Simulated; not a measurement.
Runs of the program on CrSiTe3. It takes space group R-3 (No. 148, trigonal). Conventional cell: a = 6.831 Å, b = 6.831 Å, c = 21.773 Å, α = 90.00°, β = 90.00°, γ = 120.00°. Te (site symmetry 1) is surrounded by 1 Si at 2.53 Å and 2 Cr at 2.79 to 2.80 Å. Cr (site symmetry 3) has 6 Te at 2.79 to 2.80 Å as nearest neighbours. Si (site symmetry 3) has 1 Si at 2.27 Å and 3 Te at 2.53 Å as nearest neighbours. The cell is a database's computed one.

| task | level | cell | cutoff (eV) | basis error allowed | gap on the mesh (eV) | pressure (GPa) | moment (μB) | largest force (eV/Å) |
| --- | --- | --- | --- | --- | --- | --- | --- | --- |
| band structure | LDA | as given | 228 | 0.002 eV/atom | 0.48 | -3.6 | 6.00 | 0.46 |
| single point | PBE | atoms moved at random, drawn with an rms of 0.05 Å | 266 | 0.001 eV/atom | 0.52 | 0.7 | 6.00 | 0.76 |
| single point | PBE | as given | 250 | 0.001 eV/atom | (c) | 0.3 | 6.00 | 0.22 |
| band structure | PBEsol | as given | 228 | 0.002 eV/atom | (a) | -2.0 | 6.00 | 0.34 |
| band structure | r2SCAN | as given | 228 | 0.002 eV/atom | (b) | 0.0 | 6.00 | 0.03 |

Alike in all rows: potentials or basis all-electron LAPW, scalar-relativistic; spin collinear, ferromagnetic start; k mesh 5 × 5 × 5; smearing fermi-dirac 0.05 eV.

Fill in the values left out.

(a) 0.51; (b) 0.70; (c) 0.57.

Caveats: spin-orbit coupling is left out, which moves the levels of the heavy elements; only a ferromagnetic start was run, and an antiferromagnetic order may lie lower in energy; an odd mesh through Γ misses points on the zone boundary, where band edges often lie (some runs).

A k mesh can miss the band edges, and the runs leave out spin-orbit coupling on Te.

Wall times with 10 atoms in the input: PBEsol band structure, 43 s; LDA band structure, 47 s; r2SCAN band structure, 51 s; PBE single point (2 runs), 40 s to 5.5 min each. They ran on 8 threads of Intel Xeon 6975P-C (Granite Rapids). Launch command: `dft run input.yaml --threads 8 --pin off --max-ram 28672MiB --backend cpu --events-out ev --progress --plain --runs-dir out`. This isn't a like-for-like benchmark. The hosts were shared, and the program was a development build.
